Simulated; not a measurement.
## Structure relaxation of V2Se9

Level of theory: DFT PBE, scalar-relativistic, plane waves, PAW. Cutoff 420 eV, Γ-centred k mesh, Gaussian smearing, no spin polarisation in the final step.

A relaxed cell is given with its space group left out.

```
CELL_PARAMETERS angstrom
5.50100 -6.73924 0.00000
5.50100 6.73924 0.00000
-1.61927 0.00000 8.44026
ATOMIC_POSITIONS crystal
V 0.13727 0.59767 0.08514
V 0.40233 0.86273 0.41486
V 0.86273 0.40233 0.91486
V 0.59767 0.13727 0.58514
Se 0.30733 0.60786 0.52684
Se 0.39214 0.69267 0.97316
Se 0.89396 0.29807 0.62191
Se 0.70193 0.10604 0.87809
Se 0.10604 0.70193 0.37809
Se 0.29807 0.89396 0.12191
Se 0.67390 0.86642 0.55985
Se 0.13358 0.32610 0.94015
Se 0.32610 0.13358 0.44015
Se 0.86642 0.67390 0.05985
Se 0.66496 0.99327 0.33860
Se 0.00673 0.33504 0.16140
Se 0.33504 0.00673 0.66140
Se 0.99327 0.66496 0.83860
Se 0.60786 0.30733 0.02684
Se 0.69267 0.39214 0.47316
Se 0.40721 0.59279 0.25000
Se 0.59279 0.40721 0.75000
```

The zero of energy is the elements' standard structures at the same level; no fitted shifts are applied.

What space group does it have?

C2/c (No. 15). Conventional cell: a = 11.002 Å, b = 13.478 Å, c = 8.594 Å, β = 100.9°. V is coordinated by 8 Se at 2.52–2.64 Å and 1 V at 2.77 Å; Se on Wyckoff site f (4 atoms of the primitive cell) is coordinated by 1 Se at 2.38 Å, 1 V at 2.55 Å and 1 Se at 2.63 Å; Se on Wyckoff site f (4 atoms of the primitive cell) has 1 Se at 2.38 Å and 2 V at 2.64 Å; Se on Wyckoff site f (4 atoms of the primitive cell) has 1 Se at 2.31 Å and 2 V at 2.53–2.56 Å.

What is its formation energy per atom?

-0.417 eV/atom.

Is it a metal?

No, the gap on the 4×4×4 mesh is 0.77 eV.

The final run used a 4×4×4 mesh on its 22-atom cell and 0.02 eV smearing. Weakly bound directions are ill-defined at this level, which has no dispersion term.

Cost: 3 runs of about 26 core-minutes in all, on Intel Xeon 6975P-C (Granite Rapids) (shared hosts).